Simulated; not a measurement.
# SnS2 (1T): relaxing cell and atoms, part 2 of 2

The task, for SnS2 (1T): 2 runs in a chain (relaxing cell and atoms).

DFT PBE+D3(BJ), scalar-relativistic, plane waves, PAW. Earlier steps stand in the parts before.

## 3. Cell and atoms relaxed at 9.78 GPa

It takes the final geometry of step 2.

Input file input.yaml:

```yaml
crystal:
  lattice:
    - [3.6689007302, 0.0, 0.0]
    - [-1.8344503651, 3.1773612363, 0.0]
    - [0.0, 0.0, 5.8084962197]
  atoms:
    - { symbol: Sn, position: [0.0, 0.0, 0.0] }
    - { symbol: S, position: [0.3333333333, 0.6666666667, 0.2545135664] }
    - { symbol: S, position: [0.6666666667, 0.3333333333, 0.7454864336] }
scf:
  occupations: { method: gaussian, width: 0.03 }
output:
  forces: true
  stress: true
  eigenvalues: true
hamiltonian:
  xc: pbe
  dispersion: d3bj
basis:
  ecutwfc: 500
kpoints:
  mp_grid: { grid: [12, 12, 8] }
relax:
  f_tol: 0.002
  max_steps: 60
  cell: { stress_tol: 0.02, p_target: 9.78 }
```

On the command line:

```bash
> dft run input.yaml --threads 2 --pin off --max-ram 6144MiB --backend cpu --events-out ev --progress --plain --runs-dir out
```

The program printed:

```text
Warning: RAYON_NUM_THREADS=2 ignored (pool sized by the plan → 2); use --threads N
Engine: dft, x86_64-unknown-linux-gnu
Pseudopotentials: kind: paw
Pseudopotential: Sn, paw, valence charge 14, recommended cutoff 420 eV (normal), Sn.paw
Pseudopotential: S, paw, valence charge 6, recommended cutoff 420 eV (normal), S.paw
Functional definition: PBE
  parameter kappa = 0.804
  parameter beta = 0.06672455060314922
  exchange = pbe_x(kappa = kappa, mu = beta*pi^2/3)
  correlation = pbe_c(beta = beta)
Crystal: 3 atoms, lattice volume = 67.712 Å³
Basis set: ecut = 500 eV, 1725 PW (Γ), exchange–correlation on 54×54×90 points (8 copies of the dense FFT grid, shifted against one another)
Bands: 17, of which v1, the nominal top of the filled ones, is band 13 counted from 1 (12 counted from 0)
Symmetry: 12 space group operations
Space group: P-3m1 (ITA 164), of the structure as read, at distance tolerance 4.1e-5 Å
k-points: 131 of 1152
Non-local potential: Sn, projectors of the file, l = 0: 2, l = 1: 2, l = 2: 2, l = 3: 2
Non-local potential: S, projectors of the file, l = 0: 2, l = 1: 2, l = 2: 2
PAW form: soft (Blöchl's): semilocal exchange-correlation on the pseudo side does not see the compensation charge
PAW one-centre angular grid: Sn, 590 points (default); XC on 64 Gauss nodes
PAW one-centre angular grid: S, 110 points (default); XC on 64 Gauss nodes
Initial density: superposition of atomic densities (neutral atoms: chi_scale 0, normalization atom), corrected by the library's trained network
Initial wavefunctions: pseudopotential atomic-orbital guess
Functional: x = pbe(κ = 0.804, μ = 0.2195149727645171), c = pbe(β = 0.06672455060314922)
SCF iter   1: F=—  HF=-7830.403072 eV  |F-HF|=—  |Δ(HF+E_count)|=         —  Δρ=1.08e-3  dr2=5.69e-4  ethr=1.77e-3  ⟨swp⟩=6.4  Hψ=13343  notcnv=0
preconditioner: auto → Resta (q_TF=auto, 2.326 Å⁻¹)  ε∞=3.1  [insulator: Δε(μ)=1.278 eV  Ē_g=16.028 eV  σ=0.030 eV  W_gap=1.00  n_scr=22 (ndim 8)  ℏωp=23.0 eV  f_vac=0.019  D(μ)=0.00/eV (n_scr^D=0)  ε∞_Penn≈3.1]
SCF iter   2: F=—  HF=-7830.402536 eV  |F-HF|=—  |Δ(HF+E_count)|=   5.36e-4  Δρ=5.94e-4  dr2=2.36e-4  ethr=2.19e-6  ⟨swp⟩=2.0  Hψ=4983  notcnv=0
SCF iter   3: F=—  HF=-7830.402730 eV  |F-HF|=—  |Δ(HF+E_count)|=   1.94e-4  Δρ=3.95e-4  dr2=8.67e-5  ethr=9.08e-7  ⟨swp⟩=2.0  Hψ=3934  notcnv=0
SCF iter   4: F=—  HF=-7830.402681 eV  |F-HF|=—  |Δ(HF+E_count)|=   4.88e-5  Δρ=1.63e-4  dr2=1.47e-5  ethr=3.34e-7  ⟨swp⟩=2.6  Hψ=3351  notcnv=0
SCF iter   5: F=—  HF=-7830.402677 eV  |F-HF|=—  |Δ(HF+E_count)|=   3.94e-6  Δρ=4.71e-5  dr2=2.65e-6  ethr=5.66e-8  ⟨swp⟩=2.0  Hψ=3930  notcnv=0
SCF iter   6: F=—  HF=-7830.402676 eV  |F-HF|=—  |Δ(HF+E_count)|=   5.67e-7  Δρ=2.78e-5  dr2=5.87e-7  ethr=1.02e-8  ⟨swp⟩=2.0  Hψ=2744  notcnv=0
SCF iter   7: F=-7830.402676 eV  HF=-7830.402676 eV  |F-HF|=4.02e-8  |Δ(HF+E_count)|=   2.05e-7  Δρ=7.79e-6  dr2=4.42e-8  ethr=3.85e-10  ⟨swp⟩=3.1  Hψ=9366  notcnv=0
SCF 1 converged in 7 iterations: F = -7830.402676 eV  dr2 = 4.42e-8
relax step   1: F+E_penalty+E_count = -7830.40267619 eV  Δ(F+E_penalty+E_count) = +0.000e0 eV  max|allowed force component| = 2.756e-4 eV/Å  Δτ_max = 0.0000 Å  P = +0.002 GPa  Ω = 67.712 Å³  (7 SCF iters, dr2 threshold 1.00e-7 eV, accepted)
Crystal: 3 atoms, lattice volume = 58.979 Å³
Basis set: ecut = 500 eV, 1485 PW (Γ), exchange–correlation on 54×54×90 points (8 copies of the dense FFT grid, shifted against one another)
Initial density: handed on by an earlier stage of this run
Initial wavefunctions: those handed on with the density
iter 1 solved again at ethr=2.29e-4 eV; its pass at ethr=3.10e-3 eV (dr2=5.96e-2 eV) is discarded
SCF iter   1: F=—  HF=-7830.223597 eV  |F-HF|=—  |Δ(HF+E_count)|=         —  Δρ=8.06e-3  dr2=5.90e-2  ethr=2.29e-4  ⟨swp⟩=1.2  Hψ=15053  notcnv=0
preconditioner: auto → Resta (q_TF=auto, 2.380 Å⁻¹)  ε∞=3.2  [insulator: Δε(μ)=1.106 eV  Ē_g=16.458 eV  σ=0.030 eV  W_gap=1.00  n_scr=22 (ndim 8)  ℏωp=24.7 eV  f_vac=0.001  D(μ)=0.00/eV (n_scr^D=0)  ε∞_Penn≈3.2]
SCF iter   2: F=—  HF=-7830.208201 eV  |F-HF|=—  |Δ(HF+E_count)|=   1.54e-2  Δρ=3.83e-3  dr2=1.04e-2  ethr=2.27e-4  ⟨swp⟩=2.1  Hψ=3229  notcnv=0
SCF iter   3: F=—  HF=-7830.205879 eV  |F-HF|=—  |Δ(HF+E_count)|=   2.32e-3  Δρ=9.10e-4  dr2=6.31e-4  ethr=3.98e-5  ⟨swp⟩=2.0  Hψ=3362  notcnv=0
SCF iter   4: F=—  HF=-7830.206027 eV  |F-HF|=—  |Δ(HF+E_count)|=   1.48e-4  Δρ=2.79e-4  dr2=4.88e-5  ethr=2.43e-6  ⟨swp⟩=2.8  Hψ=3800  notcnv=0
SCF iter   5: F=—  HF=-7830.206101 eV  |F-HF|=—  |Δ(HF+E_count)|=   7.36e-5  Δρ=6.04e-5  dr2=2.45e-6  ethr=1.88e-7  ⟨swp⟩=2.2  Hψ=3343  notcnv=0
SCF iter   6: F=-7830.206106 eV  HF=-7830.206106 eV  |F-HF|=2.11e-7  |Δ(HF+E_count)|=   5.04e-6  Δρ=1.23e-5  dr2=1.02e-7  ethr=1.15e-9  ⟨swp⟩=7.4  Hψ=12132  notcnv=0
SCF 2 converged in 6 iterations: F = -7830.206106 eV  dr2 = 1.02e-7
relax step   2: F+E_penalty+E_count = -7830.20610603 eV  Δ(F+E_penalty+E_count) = +1.966e-1 eV  max|allowed force component| = 1.224e-1 eV/Å  Δτ_max = 0.1032 Å  P = +8.890 GPa  Ω = 58.979 Å³  energy of the carried Pulay correction = +5.280e-4 eV  (6 SCF iters, dr2 threshold 3.00e-7 eV, accepted)
Crystal: 3 atoms, lattice volume = 56.475 Å³
Basis set: ecut = 500 eV, 1435 PW (Γ), exchange–correlation on 54×54×90 points (8 copies of the dense FFT grid, shifted against one another)
iter 1 solved again at ethr=1.37e-5 eV; its pass at ethr=3.10e-3 eV (dr2=3.57e-3 eV) is discarded
SCF iter   1: F=—  HF=-7830.105757 eV  |F-HF|=—  |Δ(HF+E_count)|=         —  Δρ=3.35e-3  dr2=3.56e-3  ethr=1.37e-5  ⟨swp⟩=2.1  Hψ=16367  notcnv=0
preconditioner: auto → Resta (q_TF=auto, 2.397 Å⁻¹)  ε∞=3.3  [insulator: Δε(μ)=0.571 eV  Ē_g=16.454 eV  σ=0.030 eV  W_gap=1.00  n_scr=22 (ndim 8)  ℏωp=25.2 eV  f_vac=0.000  D(μ)=0.00/eV (n_scr^D=0)  ε∞_Penn≈3.3]
SCF iter   2: F=—  HF=-7830.105799 eV  |F-HF|=—  |Δ(HF+E_count)|=   4.23e-5  Δρ=1.85e-3  dr2=1.09e-3  ethr=1.37e-5  ⟨swp⟩=1.0  Hψ=2228  notcnv=0
SCF iter   3: F=—  HF=-7830.106133 eV  |F-HF|=—  |Δ(HF+E_count)|=   3.34e-4  Δρ=2.11e-4  dr2=2.95e-5  ethr=4.18e-6  ⟨swp⟩=2.7  Hψ=3437  notcnv=0
SCF iter   4: F=—  HF=-7830.106183 eV  |F-HF|=—  |Δ(HF+E_count)|=   5.04e-5  Δρ=7.40e-5  dr2=3.47e-6  ethr=1.14e-7  ⟨swp⟩=2.6  Hψ=3872  notcnv=0
SCF iter   5: F=—  HF=-7830.106188 eV  |F-HF|=—  |Δ(HF+E_count)|=   5.27e-6  Δρ=2.13e-5  dr2=3.53e-7  ethr=1.34e-8  ⟨swp⟩=2.1  Hψ=3314  notcnv=0
SCF iter   6: F=-7830.106189 eV  HF=-7830.106189 eV  |F-HF|=1.07e-8  |Δ(HF+E_count)|=   4.12e-7  Δρ=5.26e-6  dr2=1.99e-8  ethr=1.15e-9  ⟨swp⟩=6.0  Hψ=10122  notcnv=0
SCF 3 converged in 6 iterations: F = -7830.106189 eV  dr2 = 1.99e-8
relax step   3: F+E_penalty+E_count = -7830.10618883 eV  Δ(F+E_penalty+E_count) = +9.992e-2 eV  max|allowed force component| = 3.386e-2 eV/Å  Δτ_max = 0.0690 Å  P = +11.141 GPa  Ω = 56.475 Å³  energy of the carried Pulay correction = +6.902e-4 eV  (6 SCF iters, dr2 threshold 3.00e-7 eV, accepted)
Crystal: 3 atoms, lattice volume = 56.767 Å³
Basis set: ecut = 500 eV, 1459 PW (Γ), exchange–correlation on 54×54×90 points (8 copies of the dense FFT grid, shifted against one another)
iter 1 solved again at ethr=1.33e-5 eV; its pass at ethr=3.10e-3 eV (dr2=3.46e-3 eV) is discarded
SCF iter   1: F=—  HF=-7830.126404 eV  |F-HF|=—  |Δ(HF+E_count)|=         —  Δρ=2.40e-3  dr2=3.70e-3  ethr=1.33e-5  ⟨swp⟩=2.0  Hψ=16307  notcnv=0
preconditioner: auto → Resta (q_TF=auto, 2.395 Å⁻¹)  ε∞=3.3  [insulator: Δε(μ)=0.675 eV  Ē_g=16.464 eV  σ=0.030 eV  W_gap=1.00  n_scr=20 (ndim 8)  ℏωp=25.1 eV  f_vac=0.002  D(μ)=0.00/eV (n_scr^D=0)  ε∞_Penn≈3.3]
SCF iter   2: F=—  HF=-7830.125507 eV  |F-HF|=—  |Δ(HF+E_count)|=   8.98e-4  Δρ=1.28e-3  dr2=9.26e-4  ethr=1.33e-5  ⟨swp⟩=1.8  Hψ=2657  notcnv=0
SCF iter   3: F=—  HF=-7830.125274 eV  |F-HF|=—  |Δ(HF+E_count)|=   2.33e-4  Δρ=2.25e-4  dr2=3.77e-5  ethr=3.56e-6  ⟨swp⟩=2.5  Hψ=3265  notcnv=0
SCF iter   4: F=—  HF=-7830.125284 eV  |F-HF|=—  |Δ(HF+E_count)|=   9.79e-6  Δρ=7.99e-5  dr2=2.52e-6  ethr=1.45e-7  ⟨swp⟩=3.0  Hψ=3919  notcnv=0
SCF iter   5: F=-7830.125285 eV  HF=-7830.125285 eV  |F-HF|=5.55e-8  |Δ(HF+E_count)|=   1.44e-6  Δρ=1.73e-5  dr2=1.33e-7  ethr=1.15e-9  ⟨swp⟩=7.0  Hψ=11929  notcnv=0
SCF 4 converged in 5 iterations: F = -7830.125285 eV  dr2 = 1.33e-7
relax step   4: F+E_penalty+E_count = -7830.12528502 eV  Δ(F+E_penalty+E_count) = -1.910e-2 eV  max|allowed force component| = 3.304e-1 eV/Å  Δτ_max = 0.0214 Å  P = +11.501 GPa  Ω = 56.767 Å³  energy of the carried Pulay correction = +6.692e-4 eV  (5 SCF iters, dr2 threshold 3.00e-7 eV, accepted)
Crystal: 3 atoms, lattice volume = 57.114 Å³
iter 1 solved again at ethr=3.13e-6 eV; its pass at ethr=3.10e-3 eV (dr2=8.14e-4 eV) is discarded
SCF iter   1: F=—  HF=-7830.154868 eV  |F-HF|=—  |Δ(HF+E_count)|=         —  Δρ=1.31e-3  dr2=9.89e-4  ethr=3.13e-6  ⟨swp⟩=2.0  Hψ=15001  notcnv=0
preconditioner: auto → Resta (q_TF=auto, 2.393 Å⁻¹)  ε∞=3.3  [insulator: Δε(μ)=0.496 eV  Ē_g=16.389 eV  σ=0.030 eV  W_gap=1.00  n_scr=20 (ndim 8)  ℏωp=25.1 eV  f_vac=0.002  D(μ)=0.00/eV (n_scr^D=0)  ε∞_Penn≈3.3]
SCF iter   2: F=—  HF=-7830.154619 eV  |F-HF|=—  |Δ(HF+E_count)|=   2.50e-4  Δρ=6.69e-4  dr2=2.43e-4  ethr=3.13e-6  ⟨swp⟩=2.0  Hψ=3217  notcnv=0
SCF iter   3: F=—  HF=-7830.154576 eV  |F-HF|=—  |Δ(HF+E_count)|=   4.28e-5  Δρ=1.05e-4  dr2=7.29e-6  ethr=9.33e-7  ⟨swp⟩=2.1  Hψ=3261  notcnv=0
SCF iter   4: F=—  HF=-7830.154577 eV  |F-HF|=—  |Δ(HF+E_count)|=   9.75e-7  Δρ=3.59e-5  dr2=7.99e-7  ethr=2.80e-8  ⟨swp⟩=3.0  Hψ=3910  notcnv=0
SCF iter   5: F=-7830.154577 eV  HF=-7830.154577 eV  |F-HF|=3.61e-8  |Δ(HF+E_count)|=   3.02e-7  Δρ=9.60e-6  dr2=4.42e-8  ethr=1.15e-9  ⟨swp⟩=6.2  Hψ=10603  notcnv=0
SCF 5 converged in 5 iterations: F = -7830.154577 eV  dr2 = 4.42e-8
relax step   5: F+E_penalty+E_count = -7830.15457716 eV  Δ(F+E_penalty+E_count) = -2.929e-2 eV  max|allowed force component| = 1.088e-2 eV/Å  Δτ_max = 0.0205 Å  P = +9.755 GPa  Ω = 57.114 Å³  energy of the carried Pulay correction = +6.460e-4 eV  (5 SCF iters, dr2 threshold 3.00e-7 eV, accepted)
Crystal: 3 atoms, lattice volume = 57.067 Å³
iter 1 solved again at ethr=9.01e-9 eV; its pass at ethr=3.10e-3 eV (dr2=2.34e-6 eV) is discarded
SCF iter   1: F=—  HF=-7830.151668 eV  |F-HF|=—  |Δ(HF+E_count)|=         —  Δρ=7.23e-5  dr2=1.85e-6  ethr=9.01e-9  ⟨swp⟩=3.6  Hψ=15632  notcnv=0
SCF iter   2: F=—  HF=-7830.151680 eV  |F-HF|=—  |Δ(HF+E_count)|=   1.22e-5  Δρ=4.01e-5  dr2=4.73e-7  ethr=7.12e-9  ⟨swp⟩=2.0  Hψ=3930  notcnv=0
SCF iter   3: F=—  HF=-7830.151680 eV  |F-HF|=—  |Δ(HF+E_count)|=   1.27e-7  Δρ=7.91e-6  dr2=3.66e-8  ethr=1.82e-9  ⟨swp⟩=2.6  Hψ=3348  notcnv=0
SCF iter   4: F=-7830.151680 eV  HF=-7830.151680 eV  |F-HF|=2.92e-9  |Δ(HF+E_count)|=   1.89e-8  Δρ=1.82e-6  dr2=2.35e-9  ethr=2.84e-11  ⟨swp⟩=5.7  Hψ=9804  notcnv=0
SCF 6 converged in 4 iterations: F = -7830.151680 eV  dr2 = 2.35e-9
relax step   6: F+E_penalty+E_count = -7830.15168035 eV  Δ(F+E_penalty+E_count) = +2.897e-3 eV  max|allowed force component| = 3.362e-5 eV/Å  Δτ_max = 0.0019 Å  P = +9.785 GPa  Ω = 57.067 Å³  energy of the carried Pulay correction = +6.491e-4 eV  (4 SCF iters, dr2 threshold 7.40e-9 eV, accepted)
Basis set: ecut = 500 eV, 1459 PW (Γ), exchange–correlation on 54×54×80 points (8 copies of the dense FFT grid, shifted against one another)
Initial wavefunctions: pseudopotential atomic-orbital guess (no wavefunctions were taken with the density)
iter 1 solved again at ethr=5.70e-7 eV; its pass at ethr=3.10e-3 eV (dr2=1.48e-4 eV) is discarded
SCF iter   1: F=—  HF=-7830.151282 eV  |F-HF|=—  |Δ(HF+E_count)|=         —  Δρ=5.38e-5  dr2=1.22e-7  ethr=5.70e-7  ⟨swp⟩=2.4  Hψ=18557  notcnv=0
eigensolver tolerance schedule: the retry pair's looser diagonalisation over-reported the residual by 1209.55 of it (diagonalisation noise at 0.29 of the residual, at the tolerance the schedule requests for it); recorded, not acted on — ethr = c·dr2/N_el stays at c = 1.0e-1
preconditioner: auto → Resta (q_TF=auto, 2.393 Å⁻¹)  ε∞=3.3  [insulator: Δε(μ)=0.497 eV  Ē_g=16.388 eV  σ=0.030 eV  W_gap=1.00  n_scr=20 (ndim 8)  ℏωp=25.1 eV  f_vac=0.002  D(μ)=0.00/eV (n_scr^D=0)  ε∞_Penn≈3.3]
SCF iter   2: F=—  HF=-7830.151309 eV  |F-HF|=—  |Δ(HF+E_count)|=   2.69e-5  Δρ=2.82e-5  dr2=3.50e-8  ethr=4.71e-10  ⟨swp⟩=2.9  Hψ=4315  notcnv=0
SCF iter   3: F=—  HF=-7830.151309 eV  |F-HF|=—  |Δ(HF+E_count)|=   3.35e-7  Δρ=1.96e-6  dr2=2.74e-9  ethr=1.35e-10  ⟨swp⟩=2.0  Hψ=3280  notcnv=0
SCF iter   4: F=—  HF=-7830.151309 eV  |F-HF|=—  |Δ(HF+E_count)|=  4.54e-10  Δρ=8.46e-7  dr2=3.54e-10  ethr=1.05e-11  ⟨swp⟩=2.5  Hψ=2880  notcnv=0
SCF iter   5: F=—  HF=-7830.151309 eV  |F-HF|=—  |Δ(HF+E_count)|=  5.46e-12  Δρ=1.47e-7  dr2=1.74e-11  ethr=1.36e-12  ⟨swp⟩=3.0  Hψ=4148  notcnv=0
SCF iter   6: F=-7830.151309 eV  HF=-7830.151309 eV  |F-HF|=0.00e0  |Δ(HF+E_count)|=  1.27e-11  Δρ=5.15e-8  dr2=1.65e-12  ethr=1.00e-12  ⟨swp⟩=6.0  Hψ=9504  notcnv=0
SCF 7 converged in 6 iterations: F = -7830.151309 eV  dr2 = 1.65e-12
relax step   7: F+E_penalty+E_count = -7830.15130893 eV  Δ(F+E_penalty+E_count) = +3.714e-4 eV  max|allowed force component| = 3.268e-4 eV/Å  Δτ_max = 0.0000 Å  P = +9.780 GPa  Ω = 57.067 Å³  stress off target by 2.11e-3 GPa  SCF on the basis re-selected at this cell (its energy is not comparable with the rows above)  (6 SCF iters)
basis re-selected at this cell: Δ(F+E_penalty+E_count) = +3.714e-4 eV, ΔP = -0.005 GPa vs the last step (what re-selecting the basis moved, of the pressure what is left beyond the Pulay correction that the steps carried, after the strain that the cell walked since its last selection, with what the two solves' SCF thresholds leave and, on support functions, any second-order correction that the steps lacked; it is no measure of the basis error at this ecutwfc). The dense FFT grid was sized anew with the basis: this SCF ran on 27×27×40 points, the steps before it on 27×27×45, so part of this shift can come from that change (see relax.cell in the input reference). This SCF's stress stands 2.11e-3 GPa from its target on what of the cell is left free (relax.cell.stress_tol is 2.00e-2 GPa) and its largest allowed force component is 3.27e-4 eV/Å (relax.f_tol is 2.00e-3 eV/Å): within both
SCF converged after 6 iterations
Free energy (F): -7830.151309 eV
Harris-Foulkes:  -7830.151309 eV  (|F-HF|=0.00e0)
Internal energy: -7830.151309 eV  (E = F + TS)
E sigma→0 (E₀):  -7830.151309 eV
Fermi energy:    10.115666 eV
--- Per-component energies (eV) ---
  E_band       = -57.136613
  E_kinetic    = 406.015060
  E_local      = -1216.739626  (includes V_loc(G=0)·N_el)
  E_nonlocal   = 27.569013
  E_hartree    = 686.585790
  E_xc         = -577.141849
  E_vxc        = -272.074111  (∫ρ·V_xc dr)
  E_paw        = -5343.415751  (= ΣΔE_a)
  E_vpaw       = -375.078548  (= ΣTr[D̂ρ^β])
  E_aug_tail   = 0.000002  (compensation charges beyond the density's cutoff)
  E_ewald      = -1811.838661
  E_disp       = -1.185287  (pairwise vdW)
  E_smearing   = -0.000000  (= −TS)
  E_closure    = 0.000000  (closes the sum)
  Σ components = -7830.151309   (vs F -7830.151309, Δ=0.00e0)
--- Forces (eV/Å), atoms counted from 1 ---
  atom   1  Sn    -0.00000000    -0.00000000     0.00000000
  atom   2  S      0.00000000     0.00000000     0.00032680
  atom   3  S      0.00000000    -0.00000000    -0.00032680
  max |Σ_I F_I| component: 5.05e-31 eV/Å
--- Stress (GPa, compression-positive) ---
        9.781043       0.000000      -0.000000
        0.000000       9.781043       0.000000
       -0.000000       0.000000       9.777895
  P = ⅓ Tr σ = 9.7800 GPa (97.800 kbar)
--- Band table (eV; the first three rows and the last of 131) ---
  k-point 0: bands = ["-11.8957", "-11.8957", "-11.8429", "-11.8068", "-11.8068", "-5.4923", "-2.6193", "2.4864", "8.3783", "8.3783", "8.4525", "8.4525", "9.8138", "11.3420", "12.7143", "14.8701", "14.8701"]
  k-point 1: bands = ["-11.8957", "-11.8957", "-11.8426", "-11.8069", "-11.8069", "-5.4305", "-2.7979", "2.7662", "8.2631", "8.2631", "8.5963", "8.5963", "9.2718", "11.7299", "12.7775", "14.7251", "14.7251"]
  k-point 2: bands = ["-11.8957", "-11.8957", "-11.8421", "-11.8070", "-11.8070", "-5.2524", "-3.2238", "3.4905", "8.1575", "8.1575", "8.2520", "8.7735", "8.7735", "12.3087", "12.9339", "14.4112", "14.4112"]
  k-point 130: bands = ["-11.9269", "-11.9269", "-11.8087", "-11.8087", "-11.7759", "-2.4801", "-2.4801", "1.8544", "4.1175", "4.1175", "4.6663", "9.3466", "9.3466", "12.9474", "14.2907", "14.2907", "15.8716"]
--- Relaxed structure (6 steps of the walk, 6 accepted, 1 SCFs on fresh bases) ---
  F+E_penalty+E_count = -7830.15130893 eV   max|allowed force component| = 3.268e-4 eV/Å   (the final SCF, on the basis selected at the relaxed cell)
  cell:  # Å, volume = 57.0666 Å³
    - [3.571392988114015, -3.0483978567352386e-33, -5.58634854163694e-17]
    - [-1.7856964940570075, 3.0929170546043525, 2.7931742708184694e-17]
    - [-8.844143456653315e-17, -1.1710375555237976e-32, 5.166257998654087]
  atoms:
    - { symbol: Sn, position: [7.065818332886965e-34, -1.6163768621410854e-34, -1.1946110734088783e-18] }
    - { symbol: S, position: [0.33333333333333337, 0.6666666666666667, 0.2843027526707792] }
    - { symbol: S, position: [0.6666666666666667, 0.33333333333333337, 0.7156972473292209] }
```

It took 27 s on 2 threads of Intel Xeon Platinum 8488C (Sapphire Rapids), shared host; peak memory 0.54 GiB.

The steps of the relaxation:

```
step  energy from step 1 (eV/cell)  largest force component (eV/Å)  pressure (GPa)  volume (Å³)
   1                        0.0000                          0.0003            0.00        67.71
   2                        0.1966                          0.1224            8.89        58.98
   3                        0.2965                          0.0339           11.14        56.48
   4                        0.2774                          0.3304           11.50        56.77
   5                        0.2481                          0.0109            9.75        57.11
   6                        0.2510                          0.0000            9.78        57.07
   7                        0.2514                          0.0003            9.78        57.07
```

Step 1 is the start. Step 7 repeats the geometry before it on a plane-wave basis chosen anew for that cell, so its energy need not be comparable with the rows above.

«Before» is this run's own start.

|  | before | after | change |
| --- | --- | --- | --- |
| a (Å) | 3.669 | 3.571 | -2.7 % |
| b (Å) | 3.669 | 3.571 | -2.7 % |
| c (Å) | 5.808 | 5.166 | -11.1 % |
| volume (Å³/atom) | 22.57 | 19.02 | -15.7 % |
| shortest distance (Å) | 2.583 | 2.532 | -2.0 % |
| space group (0.01 Å) | P-3m1 | P-3m1 | same |

Forces and stress were held to the start's 12 operations: a distortion of lower symmetry was not tested.

## 4. The runs side by side

The summary covers parts 1 to 2.

| step | volume (Å³/atom) | pressure (GPa) | energy above the lowest (meV/atom) | gap on the mesh (eV) | time |
| --- | --- | --- | --- | --- | --- |
| 2 | 22.57 | 0.0 | 0.0 | 1.28 | 26 s |
| 3 | 19.02 | 9.8 | 83.8 | 0.50 | 27 s |

```
            quantity                                                                       value
relaxed cell, step 2  a = 3.669 Å, b = 3.669 Å, c = 5.808 Å, α = 90.00°, β = 90.00°, γ = 120.00°
```

Measured lattice constant a of SnS2: 3.6456 Å (quoted in “The use of the Rietveld method and pairs distribution function analysis to study the pressure dependence of the trigonal SnSe2 and SnS2 structure”, 2018, arxiv:1803.05430). This calculation gives 3.669 Å (+0.6 %). 1 more, off the median of the measured values, is set aside. Against the measured lattice constant c of SnS2, 5.8934 Å (quoted in “The use of the Rietveld method and pairs distribution function analysis to study the pressure dependence of the trigonal SnSe2 and SnS2 structure”, 2018, arxiv:1803.05430), the calculated 5.808 Å is off by -1.4 %. 2 values of this kind are on record (5.89 to 5.8934 Å); this one was drawn at random among those near their median, those with a stated uncertainty first. That is the cell relaxed with PBE+D3(BJ), without thermal expansion or zero-point motion.

These are semilocal Kohn-Sham gaps, which aren't the measured quantity. Such gaps usually fall short of the measured ones.
